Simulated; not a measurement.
One input, then a changed one: LaZn

First run: DFT, PBE, all-electron LAPW, scalar-relativistic.

Command: `dft run input.yaml --threads 1 --pin off --max-ram 2048MiB --backend cpu --events-out ev --progress --plain --runs-dir out` It took 23 s on 1 thread of Arm Neoverse V1, with other jobs on the host, peak memory 0.35 GiB.

```yaml
crystal:
  lattice:
    - [3.75, 0.0, 0.0]
    - [0.0, 3.75, 0.0]
    - [0.0, 0.0, 3.75]
  atoms:
    - { symbol: La, position: [0.5, 0.5, 0.5] }
    - { symbol: Zn, position: [0.0, 0.0, 0.0] }
kpoints:
  mp_grid: { grid: [10, 10, 10] }
  band_path:
    path:
      - [0.0, 0.0, 0.0]
      - [0.0, 0.5, 0.0]
      - [0.5, 0.5, 0.0]
      - [0.0, 0.0, 0.0]
      - [0.5, 0.5, 0.5]
      - [0.0, 0.5, 0.0]
      - [0.5, 0.5, 0.5]
      - [0.5, 0.5, 0.0]
    npoints: 14
scf:
  occupations: { method: fermi_dirac, width: 0.05 }
hamiltonian:
  xc: pbe
  pseudopotentials: { kind: all_electron, lapw: { basis_error: 0.001 } }
output:
  forces: true
  stress: true
  eigenvalues: true
  populations: true
```

The base volume is that of a database entry, so it needn't be at zero pressure; the structure needn't be the stable phase, at rest or compressed.

It converges in 10 SCF iterations at a pressure of 0.55 GPa.

The input is then changed:

```diff
   populations: true
+basis:
+  xc_grid: 4
```

Question: What does the second run give?

Answer: It converges in 10 SCF iterations at a pressure of 0.55 GPa, free energy 0.0 meV/atom against the first run's.
